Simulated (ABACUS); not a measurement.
CaC2:

```
Ca C
1.0
    -1.93430    1.93430    3.20211
     1.93430   -1.93430    3.20211
     1.93430    1.93430   -3.20211
Ca C
1 2
Direct
  0.00000 0.00000 0.00000
  0.40211 0.40211 0.00000
  0.59789 0.59789 0.00000
```

The cell comes from a database or a generator and needn't be the stable form of this composition.

| Quantity | Value |
| --- | --- |
| Program | ABACUS 3.10.1 |
| Task | single point |
| Functional | PBEsol |
| Potentials or basis | PseudoDojo NC SR 0.4.1 PBEsol standard |
| Cutoff | 1116 eV |
| Density cutoff | 4463 eV |
| Basis | plane waves |
| k mesh | 10 × 10 × 10 |
| Occupations | fermi-dirac, width 0.05 eV |
| Spin | no spin polarisation |

On this cell: pressure -1.2 GPa; largest force 0.757 eV/Å; band gap on the k mesh 1.21 eV, indirect (least direct gap 2.26 eV).

The same run follows on a disturbed copy (atoms moved at random, drawn with an rms of 0.05 Å):

```
CELL_PARAMETERS angstrom
-1.93430 1.93430 3.20211
1.93430 -1.93430 3.20211
1.93430 1.93430 -3.20211
ATOMIC_POSITIONS crystal
Ca 0.00834 0.01677 0.01044
C 0.40709 0.40719 0.99759
C 0.60455 0.60581 0.00134
```

**Question.** What changes?

**Answer.** The energy moves by +0.1 meV/atom; pressure -1.4 GPa; largest force 0.573 eV/Å; band gap on the k mesh 1.20 eV, indirect (least direct gap 2.26 eV).

Forces in eV/Å, atoms in the order of the input:
```
Ca  -0.093 -0.016 -0.027
C    0.061  0.016 -0.545
C    0.032  0.001  0.572
```

Stress tensor (GPa, compression positive):
```
-1.78  0.01  0.09
 0.01 -1.77  0.05
 0.09  0.05 -0.72
```

A k mesh can miss the band edges.

Cost: of two timed runs behind this (PBEsol single point; inputs of 3 atoms), the shorter needed 29 s of wall time and the longer 2.8 min, on 4 MPI ranks of Intel Xeon Platinum 8375C (Ice Lake). Launch command: `OMP_NUM_THREADS=1 mpirun -np 4 abacus > log`. The hosts were shared with other jobs, which can slow a run.
